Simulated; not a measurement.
## TiNi: the effect of functional

The system is TiNi.

```
Ni Ti
1.0
     2.96801    0.00000    0.00000
     0.00000    2.96801    0.00000
     0.00000    0.00000    2.96801
Ni Ti
1 1
Direct
  0.00000 0.00000 0.00000
  0.50000 0.50000 0.50000
```

The cell comes from a database or a generator and needn't be the stable form of this composition.

The cell isn't the ideal one: volume scaled by 0.98.

Alike in all runs:

| Quantity | Value |
| --- | --- |
| Program | unnamed code |
| Task | single point |
| Potentials or basis | built-in PAW |
| k mesh | 9 × 9 × 9 |
| Occupations | fermi-dirac, width 0.05 eV |
| Spin | collinear spin, ferromagnetic start |
| Starting moments | [1.0, 1.0] μB |

| functional | cutoff | pressure (GPa) | moment (μB) |
| --- | --- | --- | --- |
| LDA | 420 eV (not typed: the program's choice for these potentials) | -5.5 | 0.00 |
| PBEsol | 420 eV (not typed: the program's choice for these potentials) | 0.4 | 0.00 |
| r2SCAN | 500 eV (not typed: the program's choice for these potentials) | ? | ? |

What does the run with functional r2SCAN give?

Pressure 4.0 GPa; moment 0.52 μB.

Caveats: the PAW data sets come from PBE, with cores solved anew for the run's functional, which leaves a small shift of forces and pressure; the starting moments weren't kept (some runs); the magnetic or orbital state may not be the lowest (some runs).

Wall-clock times with 2 atoms in the input: LDA single point, 2.5 s; PBEsol single point, 2.6 s; r2SCAN single point, 12 s. They ran on 2 threads of Arm Neoverse V1. Launch command: `dft run input.yaml --threads 2 --pin off --max-ram 5632MiB --backend cpu --events-out ev --progress --plain --runs-dir out`. The times give a sense of scale, and aren't a controlled comparison. The hosts were shared with other jobs. The program was a development build.
